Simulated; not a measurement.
One structure, 3 elements: BaSi, BaGe, BaSn

Plane-wave DFT with scalar-relativistic PAW potentials, cutoff 420 eV, Γ-centred meshes chosen by cell and gap, Gaussian smearing with energies taken to zero width. Every cell was relaxed (cell and atoms) in a run of its own, within the symmetry of its start. Functional: PBE.

All members share space group Cmcm and the same sites; only the element on one set of sites changes (Si, Ge, Sn). Members needn't be the stable form of their composition. Energies over the elements, where given, are against the elements' standard states in the same functional (H₂, N₂, O₂ and halogens uncorrected, Hg as a solid). The first member:

Space group Cmcm (No. 63). a = 5.032 Å, b = 12.118 Å, c = 4.139 Å, α = 90.00°, β = 90.00°, γ = 90.00°
```json
{"atom": "Ba", "site": "4c", "symmetry": "m2m", "x": "0.5000", "y": "0.3606", "z": "0.7500"}
{"atom": "Si", "site": "4c", "symmetry": "m2m", "x": "0.5000", "y": "0.0578", "z": "0.7500"}
```

| compound | V (Å³/atom) | a (Å) | b (Å) | c (Å) | energy over elements (eV/atom) |
| --- | --- | --- | --- | --- | --- |
| BaSi | 31.55 | 5.032 | 12.118 | 4.139 | -0.450 |
| BaSn | 40.27 | 5.362 | 12.706 | 4.728 | -0.720 |

Question: Predict the member with Ge.

Answer: V (Å³/atom) 33.51, a (Å) 5.075, b (Å) 12.164, c (Å) 4.342, energy over elements (eV/atom) -0.619. Interpolating linearly in period between Si and Sn would give 35.91 Å³/atom (7.2 % too large), with -0.585 eV/atom over the elements. Over the whole series the volume grows at each step down the group; all are metallic on the mesh; binding against the elements strengthens.

Spin-orbit coupling is left out, which matters for the bands of heavy elements. The smearing is narrow for a metal on this mesh.

Time and hardware: 7 timed runs behind this needed 1.4 s to 5.4 min of wall time each (median 6.6 s), on one thread of various Arm Neoverse and Intel Xeon processors (where recorded). Launch command of the longest: `dft run input.yaml --threads 1 --pin off --max-ram 2560MiB --backend cpu --events-out ev --progress --plain --runs-dir out`. Some hosts were shared, and the program was a development build.
